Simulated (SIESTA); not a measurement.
**TiNi under changes of volume**

One of the cells (13.684 Å³/atom); the others are scaled copies at fixed shape and fractional positions:

```
Ni Ti
1.0
     2.88370    0.00000    0.00000
     0.00000    4.10620    0.00000
    -0.64457    0.00000    4.62268
Ni Ti
2 2
Direct
  0.03870 0.75000 0.17480
  0.96130 0.25000 0.82520
  0.58870 0.25000 0.28160
  0.41130 0.75000 0.71840
```

```yaml
Program: SIESTA 5.4.2
Functional: LDA
Potentials_or_basis: PseudoDojo 0.4 standard (LDA files)
Basis: DZP (energy shift 0.003 Ry; two zetas on semicore shells)
Grid_cutoff: 800 Ry
Energy_shift: 0.003 Ry
k_mesh: 7 × 5 × 4
Occupations: fermi-dirac, width 0.05 eV
Spin: collinear spin, ferromagnetic start
Starting_moments: "[1.0, 1.0, 1.0, 1.0] μB"
```

| volume (Å³/atom) | energy over the lowest point (meV/atom) | pressure (GPa) | largest force (eV/Å) |
| --- | --- | --- | --- |
| 12.863 | 0.00 | -2.1 | 0.216 |
| 13.137 | ? | ? | ? |
| 13.411 | 20.44 | -9.5 | 0.191 |
| 13.684 | 39.31 | -12.5 | 0.227 |
| 13.958 | 63.14 | -15.2 | 0.258 |
| 14.232 | 91.37 | -17.7 | 0.287 |
| 14.505 | 123.51 | -19.8 | 0.311 |

Question: What does the run at 13.137 Å³/atom give?

Answer: Energy over the lowest point 7.09 meV/atom; pressure -6.0 GPa; largest force 0.151 eV/Å.

Worked out: A Birch-Murnaghan fit of order 3 (a polynomial in V^(-2/3)) to the other rows has its minimum at 12.72 Å³/atom, just outside them, with B0 = V·E''(V) = 201 GPa and B' = 4.3 at fixed shape and positions, which overstates the stiffness. It gives 7.12 meV/atom at 13.137 Å³/atom, against the run's 7.09, and -dE/dV = -6.1 GPa, against -6.0.

Energies are extrapolated to zero smearing.

Caveats: short orbitals over semicore shells can move pressures by several GPa; the basis of atomic orbitals isn't converged, which shifts pressures, moduli and gaps.

Time and hardware: 7 timed runs behind this (LDA single point; inputs of 4 atoms) took 4.2 to 4.6 min of wall time each (median 4.5 min), on one thread of Arm Neoverse V1. Launch command of the longest: `siesta TiNi.fdf > TiNi.out 2>&1`. The hosts were shared with other jobs.
